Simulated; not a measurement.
Relax this structure to zero stress and force, keeping its symmetry:

```
Ca As I
1.0
     2.19998    1.27016    7.50335
    -2.19998    1.27016    7.50335
     0.00000   -2.54031    7.50335
Ca As I
2 1 1
Direct
  0.23096 0.23096 0.23096
  0.76904 0.76904 0.76904
  0.50000 0.50000 0.50000
  0.00000 0.00000 0.00000
```

The calculation used DFT PBE+D3(BJ), scalar-relativistic, plane waves, PAW.

Cutoff 420 eV; k points 6×6×6 on the computed 4-atom cell (Γ-centred); Gaussian smearing, width 0.02 eV; no spin polarisation.

**Question.** What does it relax to?

**Answer.** The volume goes down by 1.74 Å³/atom to 29.71 Å³/atom, and the energy falls by 9.9 meV/atom. Final structure:
```cif
data_structure
_symmetry_space_group_name_H-M 'R-3m:H'
_symmetry_Int_Tables_number 166
_cell_length_a 4.3286
_cell_length_b 4.3286
_cell_length_c 21.9745
_cell_angle_alpha 90.000
_cell_angle_beta 90.000
_cell_angle_gamma 120.000
_cell_volume 356.56
loop_
_atom_site_label
_atom_site_type_symbol
_atom_site_symmetry_multiplicity
_atom_site_Wyckoff_symbol
_atom_site_fract_x
_atom_site_fract_y
_atom_site_fract_z
_atom_site_occupancy
Ca1 Ca 6 c 0.33333 0.66667 0.89889 1
As1 As 3 b 0.66667 0.33333 0.83333 1
I1 I 3 a 0.00000 0.00000 0.00000 1
```

Course of the relaxation (steps run on the plane waves of an earlier cell, and the basis is chosen afresh near the end, so energy and pressure can step there; trial steps that raised the energy were taken back; energies are free energies):

```json
{"step": "1", "E − E_final (meV/atom)": "9.9", "largest force component (eV/Å)": "0.002", "P (GPa)": "-1.74", "V (Å³/atom)": "31.45"}
{"step": "2", "E − E_final (meV/atom)": "1.2", "largest force component (eV/Å)": "0.168", "P (GPa)": "-0.05", "V (Å³/atom)": "29.98"}
{"step": "3", "E − E_final (meV/atom)": "2.8", "largest force component (eV/Å)": "0.278", "P (GPa)": "0.04", "V (Å³/atom)": "29.44"}
{"step": "4", "E − E_final (meV/atom)": "-0.1", "largest force component (eV/Å)": "0.001", "P (GPa)": "0.00", "V (Å³/atom)": "29.73"}
{"step": "5", "E − E_final (meV/atom)": "-0.1", "largest force component (eV/Å)": "0.001", "P (GPa)": "0.00", "V (Å³/atom)": "29.71"}
{"step": "6", "E − E_final (meV/atom)": "0.0", "largest force component (eV/Å)": "0.001", "P (GPa)": "0.00", "V (Å³/atom)": "29.71"}
```

Cost: 1 run of about 0.99 core-minutes, on Arm Neoverse V1 (shared hosts).